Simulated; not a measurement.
# Mg2Ge (Fm-3m): reference runs

Aim: a first look at Mg2Ge with PBEsol, on the cell as given.

Program: an electronic-structure code. These are calculated values, not measurements. Logs are shortened: lines on timing, memory, paths and dates and some standing lists are left out, and cuts for length are marked.

### 1 The crystal as given

Symmetry: Fm-3m, No. 225, cubic system. Conventional cell: a = 6.378 Å, b = 6.378 Å, c = 6.378 Å, α = 90.00°, β = 90.00°, γ = 90.00°. Ge (site symmetry m-3m) has 8 Mg at 2.76 Å as nearest neighbours. Mg (site symmetry -43m) is surrounded by 4 Ge at 2.76 Å.

### 2 Single point, PBEsol

The input, input.yaml:

```yaml
crystal:
  lattice:
    - [0.0, 3.189, 3.189]
    - [3.189, 0.0, 3.189]
    - [3.189, 3.189, 0.0]
  atoms:
    - { symbol: Ge, position: [0.0, 0.0, 0.0] }
    - { symbol: Mg, position: [0.75, 0.75, 0.75] }
    - { symbol: Mg, position: [0.25, 0.25, 0.25] }
hamiltonian:
  xc: pbesol
  pseudopotentials: { kind: paw }
kpoints:
  mp_grid: { grid: [7, 7, 7] }
scf:
  occupations: { method: fermi_dirac, width: 0.05 }
output:
  forces: true
  stress: true
  eigenvalues: true
  write_density: true
  write_potential: true
  elf: true
  volumetric_format: npy
```

Potentials or basis: built-in PAW.

Run with:

```console
$ dft run input.yaml --threads 2 --pin off --max-ram 5632MiB --backend cpu --events-out ev --progress --plain --runs-dir out
```

Output:

```text
Warning: RAYON_NUM_THREADS=2 ignored (pool sized by the plan → 2); use --threads N
Engine: dft, x86_64-unknown-linux-gnu
Pseudopotentials: kind: paw
Pseudopotential: Ge, paw, valence charge 14, recommended cutoff 420 eV (normal), Ge.paw
Pseudopotential: Mg, paw, valence charge 10, recommended cutoff 420 eV (normal), Mg.paw
Functional definition: PBEsol
  exchange = pbesol_x
  correlation = pbesol_c
Crystal: 3 atoms, lattice volume = 64.862 Å³
Basis set: ecut = 420 eV, 1243 PW (Γ), exchange–correlation on 64×64×64 points (8 copies of the dense FFT grid, shifted against one another)
Bands: 21, of which v1, the nominal top of the filled ones, is band 17 counted from 1 (16 counted from 0)
Symmetry: 48 space group operations
Space group: Fm-3m (ITA 225), of the structure as read, at distance tolerance 4.0e-5 Å
k-points: 20 of 343
Non-local potential: Ge, projectors of the file, l = 0: 2, l = 1: 2, l = 2: 3, l = 3: 1
Non-local potential: Mg, projectors of the file, l = 0: 3, l = 1: 2, l = 2: 1
PAW form: soft (Blöchl's): semilocal exchange-correlation on the pseudo side does not see the compensation charge
PAW frozen core: Ge, regenerated for the run's functional, and the local potential with it (the file was generated under x = pbe(κ = 0.804, μ = 0.2195149727645171), c = pbe(β = 0.06672455060314922))
PAW frozen core: Mg, regenerated for the run's functional, and the local potential with it (the file was generated under x = pbe(κ = 0.804, μ = 0.2195149727645171), c = pbe(β = 0.06672455060314922))
PAW one-centre angular grid: Ge, 590 points (default); XC on 64 Gauss nodes
PAW one-centre angular grid: Mg, 110 points (default); XC on 64 Gauss nodes
Initial density: superposition of atomic densities (neutral atoms: chi_scale 0, normalization atom), corrected by the library's trained network
Initial wavefunctions: pseudopotential atomic-orbital guess
Functional: x = pbesol(κ = 0.804, μ = 0.12345679012345678), c = pbesol(β = 0.046)
SCF iter   1: F=—  HF=-8078.454791 eV  |F-HF|=—  |Δ(HF+E_count)|=         —  Δρ=5.28e-3  dr2=4.10e-2  ethr=1.77e-3  ⟨swp⟩=6.0  Hψ=1846  notcnv=0
preconditioner: auto → none  [insulator: Δε(μ)=0.124 eV  Ē_g=7.361 eV  σ=0.050 eV  W_gap=0.54  n_scr=14 (ndim 8)  ℏωp=13.0 eV  f_vac=0.038  D(μ)=0.21/eV (n_scr^D=0)  ε∞_Penn≈4.1]
SCF iter   2: F=—  HF=-8078.443339 eV  |F-HF|=—  |Δ(HF+E_count)|=   1.15e-2  Δρ=1.76e-3  dr2=1.91e-3  ethr=1.21e-4  ⟨swp⟩=2.0  Hψ=735  notcnv=0
SCF iter   3: F=—  HF=-8078.442921 eV  |F-HF|=—  |Δ(HF+E_count)|=   4.18e-4  Δρ=9.31e-4  dr2=4.41e-4  ethr=5.61e-6  ⟨swp⟩=2.0  Hψ=600  notcnv=0
SCF iter   4: F=—  HF=-8078.442929 eV  |F-HF|=—  |Δ(HF+E_count)|=   7.89e-6  Δρ=1.82e-4  dr2=1.98e-5  ethr=1.30e-6  ⟨swp⟩=2.0  Hψ=596  notcnv=0
SCF iter   5: F=—  HF=-8078.442925 eV  |F-HF|=—  |Δ(HF+E_count)|=   3.96e-6  Δρ=2.96e-5  dr2=2.59e-7  ethr=5.83e-8  ⟨swp⟩=2.0  Hψ=573  notcnv=0
SCF iter   6: F=-8078.442925 eV  HF=-8078.442925 eV  |F-HF|=4.40e-9  |Δ(HF+E_count)|=   8.05e-8  Δρ=4.67e-6  dr2=8.61e-9  ethr=2.94e-10  ⟨swp⟩=9.2  Hψ=2935  notcnv=0
SCF 1 converged in 6 iterations: F = -8078.442925 eV  dr2 = 8.61e-9
SCF converged after 6 iterations
Free energy (F): -8078.442925 eV
Harris-Foulkes:  -8078.442925 eV  (|F-HF|=4.40e-9)
Internal energy: -8078.441871 eV  (E = F + TS)
E sigma→0 (E₀):  -8078.442398 eV
Entropy (-TS):   -0.001054 eV (-0.351 meV/atom)
Fermi energy:    6.937797 eV
--- Per-component energies (eV) ---
  E_band       = -850.568990
  E_kinetic    = 263.590689
  E_local      = -5737.439767  (includes V_loc(G=0)·N_el)
  E_nonlocal   = 612.278231
  E_hartree    = 2259.032268
  E_xc         = -132.683964
  E_vxc        = -139.629307  (∫ρ·V_xc dr)
  E_paw        = -2541.724756  (= ΣΔE_a)
  E_vpaw       = -367.436088  (= ΣTr[D̂ρ^β])
  E_aug_tail   = 0.000318  (compensation charges beyond the density's cutoff)
  E_ewald      = -2802.530551
  E_core_change = 1.035661  (= ΣΔE_core)
  E_smearing   = -0.001054  (= −TS)
  E_closure    = -0.000000  (closes the sum)
  Σ components = -8078.442925   (vs F -8078.442925, Δ=0.00e0)
--- Forces (eV/Å), atoms counted from 1 ---
  atom   1  Ge    -0.00000000     0.00000000     0.00000000
  atom   2  Mg    -0.00000000    -0.00000000     0.00000000
  atom   3  Mg    -0.00000000     0.00000000    -0.00000000
  max |Σ_I F_I| component: 1.11e-16 eV/Å
--- Stress (GPa, compression-positive) ---
       -0.373063      -0.000000      -0.000000
        0.000000      -0.373063      -0.000000
       -0.000000      -0.000000      -0.373063
  P = ⅓ Tr σ = -0.3731 GPa (-3.731 kbar)
--- Band table (eV; the first three rows and the last of 20) ---
  k-point 0: bands = ["-68.8705", "-68.8675", "-35.8182", "-35.8182", "-35.8182", "-35.8041", "-35.8041", "-35.8041", "-16.8276", "-16.8276", "-16.8276", "-16.8097", "-16.8097", "-2.9236", "6.8421", "6.8421", "6.8421", "7.8371", "9.6650", "9.6650", "9.6650"]
  k-point 1: bands = ["-68.8704", "-68.8677", "-35.8176", "-35.8175", "-35.8175", "-35.8049", "-35.8048", "-35.8048", "-16.8276", "-16.8274", "-16.8274", "-16.8097", "-16.8097", "-2.7542", "5.2392", "6.6456", "6.6456", "8.4665", "10.0018", "10.0018", "10.3142"]
  k-point 2: bands = ["-68.8700", "-68.8681", "-35.8158", "-35.8156", "-35.8156", "-35.8070", "-35.8068", "-35.8068", "-16.8276", "-16.8269", "-16.8269", "-16.8096", "-16.8096", "-2.2944", "3.4055", "6.3252", "6.3252", "8.1394", "10.0082", "10.0082", "11.8544"]
  k-point 19: bands = ["-68.8691", "-68.8690", "-35.8210", "-35.8198", "-35.8133", "-35.8093", "-35.8030", "-35.8018", "-16.8276", "-16.8268", "-16.8256", "-16.8099", "-16.8090", "-1.2384", "3.0124", "3.1682", "4.5645", "8.7615", "10.4987", "11.1260", "11.3768"]
```

Run time: 1.1 s. Hardware: 2 threads of AMD EPYC 7R43 (Zen 3), shared host; peak memory 0.38 GiB.

Results:

```yaml
Free_energy: -8078.4429 eV
Pressure: -0.4 GPa
Band_gap_on_the_k_mesh: 0.22 eV, indirect (least direct gap 1.00 eV)
```

Caveat: odd divisions of the mesh miss points on the zone boundary, where band edges often lie, so the gap on the mesh can be too wide; the PAW data sets come from PBE, with cores solved anew for the run's functional, which leaves a small shift of forces and pressure. A k mesh can miss the band edges.
